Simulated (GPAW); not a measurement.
# SrFeO3: equation of state with r2SCAN

SrFeO3:

```xyz
5
Lattice="3.8288 0.0000 0.0000 0.0000 3.8288 0.0000 0.0000 0.0000 3.8288" Properties=species:S:1:pos:R:3 pbc="T T T"
Sr    0.0000    0.0000    0.0000
Fe    1.9144    1.9144    1.9144
O     1.9144    1.9144    0.0000
O     1.9144    0.0000    1.9144
O     0.0000    1.9144    1.9144
```

The cell is a database's computed one.

```yaml
Program: GPAW 26.7.0
Task: equation of state
Functional: r2SCAN
Potentials_or_basis: GPAW PAW data sets (gpaw-data 1.2.1)
Cutoff: 800 eV
Basis: pw
k_mesh: 6 × 6 × 6
Occupations: fermi-dirac, width 0.05 eV
Spin: collinear spin, ferromagnetic start
Starting_moments: "[0.0, 3.0, 0.0, 0.0, 0.0] μB"
```

```
Equilibrium volume : 11.38 Å³/atom (rough: see the caveat)
Bulk modulus       : 166 GPa (rough)
```

Energy against volume, from the lowest point:
| volume (Å³/atom) | energy (meV/atom) |
| --- | --- |
| 10.552 | 34.56 |
| 10.777 | 17.54 |
| 11.001 | 6.73 |
| 11.226 | 0.91 |
| 11.450 | 0.00 |
| 11.675 | 3.65 |
| 11.899 | 11.37 |

It took 6.5 min on 4 MPI ranks on Arm Neoverse V2, with other jobs on the host, peak memory 0.74 GiB a rank.

Caveat: the PAW data sets were made with another functional, which shifts forces and pressure a little.
